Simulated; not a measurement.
input.yaml

```yaml
crystal:
  lattice:
    - [1.437600864, 0.8299992459, 5.1106804496]
    - [-1.437600864, 0.8299992459, 5.1106804496]
    - [0.0, -1.6599984916, 5.1106804496]
  atoms:
    - { symbol: W, position: [0.0, 0.0, 0.0] }
    - { symbol: "N", position: [0.1583301201, 0.1583301201, 0.1583301201] }
    - { symbol: "N", position: [0.8416698799, 0.8416698799, 0.8416698799] }
basis:
  ecutwfc: 420
kpoints:
  mp_grid: { grid: [18, 18, 18] }
hamiltonian:
  xc: pbe
scf:
  occupations: { method: gaussian, width: 0.1 }
output:
  forces: true
  stress: true
  eigenvalues: true
  populations: true
```

It can be run as
```bash
dft run input.yaml --threads 1 --pin off --backend cpu --events-out ev --progress --plain --runs-dir out  # memory cap (--max-ram) not shown
```

The calculation used DFT PBE, scalar-relativistic, plane waves, PAW.

From the run's log, abridged:

```
Pseudopotentials: kind: paw
Pseudopotential: W, paw, valence charge 14, recommended cutoff 420 eV (normal)
Pseudopotential: N, paw, valence charge 5, recommended cutoff 420 eV (normal)
Functional definition: PBE
Crystal: 3 atoms, lattice volume = 36.589 Å³
Basis set: ecut = 420 eV, 695 PW (Γ), FFT grids on a1−a3, a2−a3, a3, exchange–correlation on 40×40×72 points (8 copies of the dense FFT grid, shifted against one another)
Bands: 16, of which v1, the nominal top of the filled ones, is band 12 counted from 1 (11 counted from 0)
Symmetry: 12 space group operations
Space group: R-3m (ITA 166), of the structure as read, at distance tolerance 3.3e-5 Å
k-points: 580 of 5832
Initial density: superposition of atomic densities (neutral atoms: chi_scale 0, normalization atom), corrected by the library's trained network
Initial wavefunctions: pseudopotential atomic-orbital guess
Functional: x = pbe(κ = 0.804, μ = 0.21951497), c = pbe(β = 0.06672455)
SCF iter   1: F=—  HF=-11145.812018 eV  |F-HF|=—  |Δ(HF+E_count)|=         —  Δρ=1.32e-2  dr2=1.46e-1  ethr=1.77e-3  ⟨swp⟩=5.0  Hψ=40096  notcnv=0
SCF iter   2: F=—  HF=-11145.809071 eV  |F-HF|=—  |Δ(HF+E_count)|=   2.95e-3  Δρ=9.56e-3  dr2=9.28e-2  ethr=6.07e-4  ⟨swp⟩=1.0  Hψ=13921  notcnv=0
SCF iter   3: F=—  HF=-11145.801996 eV  |F-HF|=—  |Δ(HF+E_count)|=   7.07e-3  Δρ=1.84e-3  dr2=1.31e-3  ethr=3.87e-4  ⟨swp⟩=1.2  Hψ=9534  notcnv=0
SCF iter   4: F=—  HF=-11145.802021 eV  |F-HF|=—  |Δ(HF+E_count)|=   2.46e-5  Δρ=2.73e-4  dr2=2.30e-5  ethr=5.44e-6  ⟨swp⟩=1.7  Hψ=10699  notcnv=0
SCF iter   5: F=—  HF=-11145.802011 eV  |F-HF|=—  |Δ(HF+E_count)|=   1.01e-5  Δρ=5.47e-5  dr2=1.36e-6  ethr=9.59e-8  ⟨swp⟩=2.6  Hψ=15615  notcnv=0
SCF iter   6: F=-11145.802011 eV  HF=-11145.802011 eV  |F-HF|=1.51e-9  |Δ(HF+E_count)|=   3.18e-8  Δρ=6.95e-6  dr2=9.56e-9  ethr=4.17e-10  ⟨swp⟩=6.0  Hψ=42682  notcnv=0
SCF 1 converged in 6 iterations: F = -11145.802011 eV  dr2 = 9.56e-9
SCF converged after 6 iterations
Free energy (F): -11145.802011 eV
Harris-Foulkes:  -11145.802011 eV  (|F-HF|=1.51e-9)
Internal energy: -11145.788794 eV  (E = F + TS)
E sigma→0 (E₀):  -11145.795402 eV
Entropy (-TS):   -0.013217 eV (-4.406 meV/atom)
Fermi energy:    12.810131 eV
--- Per-component energies (eV) ---
  E_band       = -172.042182
  E_kinetic    = 690.044477
  E_local      = -1171.402044  (includes V_loc(G=0)·N_el)
  E_nonlocal   = 95.312772
  E_hartree    = 377.953051
  E_xc         = -380.559115
  E_vxc        = -382.885099  (∫ρ·V_xc dr)
  E_paw        = -8813.403579  (= ΣΔE_a)
  E_vpaw       = -159.016914  (= ΣTr[D̂ρ^β])
  E_aug_tail   = 0.000088  (compensation charges beyond the density's cutoff)
  E_ewald      = -1943.734444
  E_smearing   = -0.013217  (= −TS)
--- Forces (eV/Å), atoms counted from 1 ---
  atom   1  W      0.00000000     0.00000000     0.00000000
  atom   2  N      0.00000000     0.00000000    -3.50246468
  atom   3  N      0.00000000     0.00000000     3.50246468
--- Stress (GPa, compression-positive) ---
      -16.200463       0.000000       0.000000
        0.000000     -16.200463       0.000000
        0.000000       0.000000     -18.757033
  P = ⅓ Tr σ = -17.0527 GPa (-170.527 kbar)
--- Band table (eV; the first three rows and the last of 580) ---
  k-point 0: bands = ["-61.2576", "-25.6488", "-24.9368", "-24.9368", "-7.5055", "4.8185", "6.7634", "7.4730", "7.4730", "8.6168", "11.3565", "12.7247", "12.7247", "15.3639", "15.3639", "15.6069"]
  k-point 1: bands = ["-61.2557", "-25.6455", "-24.9616", "-24.9426", "-7.4528", "4.7476", "6.8292", "6.9344", "7.3977", "9.2665", "11.3591", "12.6216", "12.8282", "15.2612", "15.4292", "15.4970"]
  k-point 2: bands = ["-61.2504", "-25.6361", "-25.0325", "-24.9591", "-7.2953", "4.3929", "6.1826", "7.1916", "7.2946", "10.1892", "11.3587", "12.3534", "13.1354", "14.6656", "15.4140", "15.4877"]
  k-point 579: bands = ["-61.2576", "-25.6510", "-24.9369", "-24.9369", "-7.4028", "3.5995", "6.9759", "7.5105", "7.5105", "9.1269", "12.6970", "12.6970", "13.9767", "14.7411", "14.7411", "16.2115"]
--- Löwdin populations: 3 sites ---
  site symbol q [e]
     0      W     13.6002
     1      N      5.1397
     2      N      5.1397
  spilling = 0.005015 (of n_electrons = 24.000000)
```

Self-consistency was reached.

Spin–orbit coupling is left out, which can shift energies with elements as heavy as these.

Time and hardware: the PBE single point behind this (3 atoms in its input) took 19 s (wall time) on one thread (processor not recorded). The program was a development build.
